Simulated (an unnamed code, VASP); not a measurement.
# One calculation of CuO, two programs

```
Cu O
1.0
     1.95115   -2.11048    0.00000
     1.95115    2.11048    0.00000
     0.00000    0.00000    5.15593
Cu O
2 2
Direct
  0.50000 0.00000 0.00000
  0.00000 0.50000 0.50000
  0.50000 0.50000 0.25000
  0.50000 0.50000 0.75000
```

Measurements of this composition are mostly on another form, of space group No. 15.

Alike in both runs: functional PBEsol; k mesh 8 × 8 × 5; occupations fermi-dirac, width 0.05 eV; no spin polarisation.

|  | VASP | unnamed code |
| --- | --- | --- |
| version | VASP 6.6.1 | unnamed code |
| potentials or method | VASP PAW PBE potentials, release 64 (Cu, O) | unnamed-code PAW |
| plane-wave cutoff (eV) | 520 | 420 |
| valence electrons in the cell | 34 | 50 |
| task | single point | band structure |

The unnamed code gave:

* gap on the k mesh at the Fermi level (eV): none
* pressure (GPa): -0.5
* largest component of the traceless stress (GPa): 1.98

Problem. Which values does VASP return?

Solution. gap on the k mesh at the Fermi level (eV): none; pressure (GPa): 0.2; largest component of the traceless stress (GPa): 1.66.

A gap of «none» marks a metal or a gap that the smearing closes. The two sets of potentials don't hold the same shells in valence.

Caveats: the run has no spin polarisation; semilocal functionals often make such compounds metallic where correlation or magnetic order opens a gap, which also shifts bond lengths; the PAW data sets were made with another functional, which shifts forces and pressure a little (VASP); the pressure holds a Pulay correction of +0.7 GPa for the finite cutoff (unnamed code); the PAW data sets come from PBE, with cores solved anew for the run's functional, which leaves a small shift of forces and pressure (unnamed code).

How long it took:

|  | VASP | unnamed code |
| --- | --- | --- |
| wall time | not given | 20 s |
| run on | 1 core | 2 threads |
| processor | AMD EPYC 9R45 (Zen 5) | Intel Xeon at 2.5 GHz (Skylake/Cascade Lake) |
| launch command | `mpirun -np 1 vasp_std > vasp.out` | `dft run input.yaml --threads 2 --pin off --max-ram 5632MiB --backend cpu --events-out ev --progress --plain --runs-dir out` |

Each time is that of a single run on a host shared with other jobs, which can slow it. A run may also have computed things that aren't shown. The unnamed code was a development build.
